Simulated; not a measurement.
## What a change of settings does: BaAu2

First run: DFT, PBE, PAW with the program's default frozen-core files, scalar-relativistic.

Command: `dft run input.yaml --threads 1 --pin off --max-ram 3072MiB --backend cpu --events-out ev --progress --plain --runs-dir out` It took 12 s on 1 thread of Arm Neoverse V2, with other jobs on the host, peak memory 0.48 GiB.

```yaml
crystal:
  lattice:
    - [4.860429713, 0.0, 0.0]
    - [-2.4302148565, 4.2092556047, 0.0]
    - [0.0, 0.0, 4.21405524]
  atoms:
    - { symbol: Ba, position: [0.0, 0.0, 0.0] }
    - { symbol: Au, position: [0.6266666667, 0.2533333333, 0.5] }
    - { symbol: Au, position: [0.3733333333, 0.7466666667, 0.5] }
kpoints:
  mp_grid: { grid: [7, 7, 7] }
scf:
  occupations: { method: fermi_dirac, width: 0.05 }
hamiltonian:
  xc: pbe
  pseudopotentials: { kind: paw }
output:
  forces: true
  stress: true
  eigenvalues: true
  efg: { contact_densities: true }
  populations: true
  write_density: true
  write_potential: true
  elf: true
  volumetric_format: npy
```

The cell is Materials Project entry mp-30363, used as a structure alone.

This run: one bond, the shortest of the undistorted cell, set to 2.133 Å.

It converges in 7 SCF iterations at a pressure of 17.69 GPa, largest force 14.028 eV/Å, cutoff 420 eV.

A second input differs as follows:

```diff
   occupations: { method: fermi_dirac, width: 0.05 }
+  max_iter: 60
 hamiltonian:
   efg: { contact_densities: true }
-  populations: true
-  write_density: true
-  write_potential: true
-  elf: true
-  volumetric_format: npy
+  population: true
```

Question: What is wrong with it, and what does the program do?

Answer: The change was made to test a misspelt key. The run is refused before any iteration. The log ends:
```
Error: YAML parse error: error: line 23 column 3: unknown field `population`, expected one of write_density, write_potential, write_potential_components, volumetric_format, write_bands, fatbands, populations, hubbard, elf, band_densities, bader, dos, optics, efg, charged_corrections, wannier, polarization, topological_invariants, transmission, current_voltage, crpa, pair_interaction, rpa_energy, embedding, core_levels, xc_energy_on_converged_density, boltztrap, local_orbitals, orbitals, eigenstates, states_by_energy, atomic_orbital_hamiltonian, active_space, given_orbital_levels, support_matrices, forces, stress, cutoff_correction, eigenvalues, band_residual_tolerance, publish_guard_bands
  --> <input>:23:3
   |
21 |   eigenvalues: true
22 |   efg: { contact_densities: true }
23 |   population: true
   |   ^ unknown field `population`, expected one of write_density, write_potential, write_potential_components, volumetric_format, write_bands, fatbands, populations, hubbard, elf, band_densities, bader, dos, optics, efg, charged_corrections, wannier, polarization, topological_invariants, transmission, current_voltage, crpa, pair_interaction, rpa_energy, embedding, core_levels, xc_energy_on_converged_density, boltztrap, local_orbitals, orbitals, eigenstates, states_by_energy, atomic_orbital_hamiltonian, active_space, given_orbital_levels, support_matrices, forces, stress, cutoff_correction, eigenvalues, band_residual_tolerance, publish_guard_bands
```
